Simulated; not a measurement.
A plane-wave DFT run (scalar-relativistic PAW potentials unless the input names others): input and command.

```yaml
crystal:
  lattice:
    - [7.15091805, 0.0, 0.0]
    - [-3.57545903, 6.19287669, 0.0]
    - [0.0, 0.0, 9.39766602]
  atoms:
    - { symbol: H, position: [0.33333333, 0.66666667, 0.17649588] }
    - { symbol: H, position: [0.66666667, 0.33333333, 0.67649588] }
    - { symbol: H, position: [0.66666667, 0.33333333, 0.82350412] }
    - { symbol: H, position: [0.33333333, 0.66666667, 0.32350412] }
basis:
  ecutwfc: 500
kpoints:
  mp_grid: { grid: [9, 9, 6] }
hamiltonian:
  xc: r2scan
scf:
  occupations: { method: gaussian, width: 0.02 }
  max_iter: 50
output:
  forces: true
  eigenvalues: true
  stress: true
```

```bash
dft run input.yaml --threads 1 --pin off --max-ram 1331MiB --backend cpu --events-out ev --progress --plain --runs-dir out
```

Abridged log:
```
Basis set: ecut = 500 eV, 10541 PW (Γ), exchange–correlation on 216×216×288 points (64 copies of the dense FFT grid, shifted against one another)
Bands: 6, of which v1, the nominal top of the filled ones, is band 2 counted from 1 (1 counted from 0)
Symmetry: 24 space group operations
k-points: 48 of 486
SCF iter   1: F=—  HF=-58.593876 eV  |F-HF|=—  |Δ(HF+E_count)|=         —  Δρ=1.48e-3  dr2=8.97e-3  dr2_τ=4.15e-3  ethr=1.77e-3  ⟨swp⟩=6.8  Hψ=2871  notcnv=0
SCF iter   2: F=—  HF=-58.606176 eV  |F-HF|=—  |Δ(HF+E_count)|=   1.23e-2  Δρ=8.22e-4  dr2=1.84e-3  dr2_τ=8.67e-5  ethr=2.24e-4  ⟨swp⟩=4.1  Hψ=1173  notcnv=0
SCF iter   3: F=—  HF=-58.615574 eV  |F-HF|=—  |Δ(HF+E_count)|=   9.40e-3  Δρ=1.32e-4  dr2=7.29e-5  dr2_τ=2.45e-6  ethr=4.60e-5  ⟨swp⟩=5.7  Hψ=989  notcnv=0
SCF iter   4: F=—  HF=-58.616731 eV  |F-HF|=—  |Δ(HF+E_count)|=   1.16e-3  Δρ=2.39e-5  dr2=4.56e-6  dr2_τ=3.94e-8  ethr=1.82e-6  ⟨swp⟩=5.0  Hψ=947  notcnv=0
SCF iter   5: F=—  HF=-58.616796 eV  |F-HF|=—  |Δ(HF+E_count)|=   6.44e-5  Δρ=7.34e-6  dr2=3.07e-7  dr2_τ=4.17e-9  ethr=1.14e-7  ⟨swp⟩=4.2  Hψ=787  notcnv=0
SCF iter   6: F=-58.616799 eV  HF=-58.616799 eV  |F-HF|=1.94e-7  |Δ(HF+E_count)|=   2.93e-6  Δρ=2.53e-6  dr2=3.73e-8  dr2_τ=4.60e-10  ethr=2.50e-9  ⟨swp⟩=9.1  Hψ=2616  notcnv=0
SCF 1 converged in 6 iterations: F = -58.616799 eV  dr2 = 3.73e-8
SCF converged after 6 iterations
Free energy (F): -58.616799 eV
Harris-Foulkes:  -58.616799 eV  (|F-HF|=1.94e-7)
Internal energy: -58.616799 eV  (E = F + TS)
E sigma→0 (E₀):  -58.616799 eV
Fermi energy:    -5.477240 eV
--- Forces (eV/Å), atoms counted from 1 ---
  atom   1  H      0.00000000     0.00000000     4.62225909
  atom   2  H      0.00000000     0.00000000     4.62225909
  atom   3  H      0.00000000     0.00000000    -4.62225909
  atom   4  H      0.00000000     0.00000000    -4.62225909
--- Stress (GPa, compression-positive) ---
        0.001457       0.000000       0.000000
        0.000000       0.001457       0.000000
        0.000000       0.000000      -4.917123
  P = ⅓ Tr σ = -1.6381 GPa (-16.381 kbar)
```

Question: The run was meant for a cell not far from equilibrium. Find the fault.

Answer: The fault is a lattice typed in bohr (lattice vectors times 1.890). Setting it back cures it. The run converged all the same, with an energy at zero smearing 1.3 eV/atom above the reference's, pressure -1.64 GPa, largest force 4.622 eV/Å, gap on the mesh 5.87 eV, so convergence alone doesn't show that an input is right. A reference run of the cell with lattice vectors 3.7841 0.0000 0.0000; -1.8921 3.2771 0.0000; 0.0000 0.0000 4.9730 Å and the atoms in their places converged with pressure 0.58 GPa, largest force 0.399 eV/Å, gap on the mesh 10.35 eV.

Cost: of two timed runs behind this (inputs of 4 atoms), the shorter needed 5.5 s of wall time and the longer 31 s, on one thread (processor not recorded). Of these: r2SCAN single point, 5.5 s. The program was a development build.
